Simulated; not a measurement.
A surface is cut from this relaxed crystal of SnAu:

```xyz
4
Lattice="4.4142 0.0000 0.0000 -2.2071 3.8228 0.0000 0.0000 0.0000 5.6698" Properties=species:S:1:pos:R:3 pbc="T T T"
Sn    0.0000    2.5485    1.4175
Sn    2.2071    1.2743    4.2524
Au    0.0000    0.0000    0.0000
Au    0.0000    0.0000    2.8349
```

Miller indices refer to the conventional cell of P6_3/mmc (No. 194), a = 4.414 Å, b = 4.414 Å, c = 5.670 Å, α = 90.00°, β = 90.00°, γ = 120.00°.

Method: DFT PBE, scalar-relativistic, plane waves, PAW. Cutoff 420 eV, Gaussian smearing of 0.10 eV, no spin polarisation. A dipole correction acts along the normal.

The work function read from the bulk's Fermi level differs by 0.23 eV, so the slab's middle doesn't match the bulk reference (too thin, or relaxed to another structure or magnetic state). The slab's middle planes relax by over 3 % too, so it holds no bulk-like region.

A relaxed slab with low-index faces, about a nanometre thick, has these properties:

```yaml
Surface_energy_mean_of_both_faces: 0.72 J/m²
Work_function: 4.61 eV (top), 4.18 eV (bottom)
Dipole_of_the_slab_along_+c_per_cell: -0.10 e·Å
```

(1) Which low-index plane was cut, and which atoms end it?

Spin-orbit coupling is left out, which matters for the bands of heavy elements.

## Answers

(1) The (102) plane, with Au in the top plane and Sn in the bottom one as cut, before relaxation. The planes from bottom to top: Sn, Sn, Au2, Sn, Sn, Au2, Sn, Sn, Au2, Sn, Sn, Au2, Sn, Sn, Au2.

Wall times, where recorded: PBE cell relaxation (4 atoms), 21 s on 2 threads of Intel Xeon 6975P-C (Granite Rapids); PBE single point (2 runs, 4 to 20 atoms), 11 s to 2.1 min each on 4 threads of Intel Xeon Platinum 8488C (Sapphire Rapids); PBE relaxation (20 atoms), 14 min on 4 threads of Intel Xeon Platinum 8488C (Sapphire Rapids). This isn't a like-for-like benchmark. The hosts were shared with other jobs. The program was a development build.
